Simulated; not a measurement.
**LaRuSi (LaSiRu-type): equation of state**

An exercise on one series of results from a longer session: the logs are not shown, and one member is left open.

Program: an electronic-structure code. Level of theory: DFT r²SCAN, scalar-relativistic, plane waves, PAW. These are calculated values, not measurements.

1 further run of the same task is left out (set aside as unsound or not needed).

## The system as given

It takes space group P4/nmm (No. 129, tetragonal). The conventional cell has a = 4.245 Å, b = 4.245 Å, c = 7.189 Å, α = 90.00°, β = 90.00°, γ = 90.00°. La (site symmetry 4mm) is surrounded by 4 Ru at 3.10 Å and 5 Si at 3.19 to 3.42 Å. Around Si (site symmetry 4mm) lie 4 Ru at 2.42 Å and 5 La at 3.19 to 3.42 Å. Ru (site symmetry -4m2) has 4 Si at 2.42 Å as nearest neighbours.

As a file:

```cif
data_structure
_symmetry_space_group_name_H-M 'P 1'
_symmetry_Int_Tables_number 1
_cell_length_a 4.2451
_cell_length_b 4.2451
_cell_length_c 7.1894
_cell_angle_alpha 90.000
_cell_angle_beta 90.000
_cell_angle_gamma 90.000
_cell_volume 129.56
loop_
_atom_site_label
_atom_site_type_symbol
_atom_site_fract_x
_atom_site_fract_y
_atom_site_fract_z
_atom_site_occupancy
La1 La 0.50000 0.00000 0.68615 1
La2 La 0.00000 0.50000 0.31385 1
Si1 Si 0.50000 0.00000 0.16238 1
Si2 Si 0.00000 0.50000 0.83762 1
Ru1 Ru 0.00000 0.00000 0.00000 1
Ru2 Ru 0.50000 0.50000 0.00000 1
```

An earlier run at r²SCAN left this cell at 21.594 Å³/atom and 0.02 GPa (8×8×4 mesh).

Volume factors to run: 0.980, 1.020, 0.960, 1.040, 1.070.

The first run:

Input file input.yaml:

```yaml
crystal:
  lattice:
    - [4.2166528114, 0.0, 0.0]
    - [0.0, 4.2166528114, 0.0]
    - [0.0, 0.0, 7.1411061516]
  atoms:
    - { symbol: La, position: [0.5, 0.0, 0.6861505987] }
    - { symbol: La, position: [0.0, 0.5, 0.3138494013] }
    - { symbol: Si, position: [0.5, 0.0, 0.1623831113] }
    - { symbol: Si, position: [0.0, 0.5, 0.8376168887] }
    - { symbol: Ru, position: [0.0, 0.0, 0.0] }
    - { symbol: Ru, position: [0.5, 0.5, 0.0] }
basis:
  ecutwfc: 500
  ecutrho_ratio: 4
kpoints:
  mp_grid: { grid: [8, 8, 4] }
hamiltonian:
  xc: r2scan
scf:
  occupations: { method: gaussian, width: 0.05 }
output:
  forces: true
  stress: true
  eigenvalues: true
relax:
  f_tol: 0.01
  max_steps: 40
  cell: { stress_tol: 0.1, fix: [volume] }
```

Launch:

```console
$ dft run input.yaml --threads 4 --pin off --max-ram 8192MiB --backend cpu --events-out ev --progress --plain --runs-dir out
```

Steps of the session up to this table: At 0.980 of the relaxed volume; Volume × 1.020; Scaling the volume by 0.960; Volume × 1.040; Volume × 1.070.

One of the session's tables, all rows but one given; the rest of the session is left out.

It belongs to the step «Energy and pressure against volume». 

| volume (Å³/atom) | energy (meV/atom) | pressure (GPa) |
| --- | --- | --- |
| 20.730 | 7.86 | 3.01 |
| 21.162 | ? | ? |
| 21.594 | 0.00 | 0.02 |
| 22.025 | 1.43 | -1.04 |
| 22.457 | 5.30 | -1.72 |
| 23.105 | 13.64 | -2.33 |

**Question.** Estimate the row for volume (Å³/atom) = 21.162.

Worked estimate for «energy (meV/atom)». A straight line through the neighbours (20.730, 7.86) and (21.594, 0.00) gives 7.86 + (0.00 − 7.86) × (21.162 − 20.730) / (21.594 − 20.730) = 3.93; a parabola fitted to 3 rows on both sides gives 2.14.

The run gave: energy (meV/atom): 1.90; pressure (GPa): 1.40. In «energy (meV/atom)» the line misses by +2.03 and the parabola by +0.24.

Wall time of the runs with 6 atoms in the input, where recorded: r2SCAN single point, 46 s; r2SCAN fixed-volume relaxation (5 runs), 51 to 59 s each. They ran on 4 threads of Arm Neoverse V2. The times give a sense of scale, and aren't a controlled comparison. The hosts were shared, and the program was a development build.
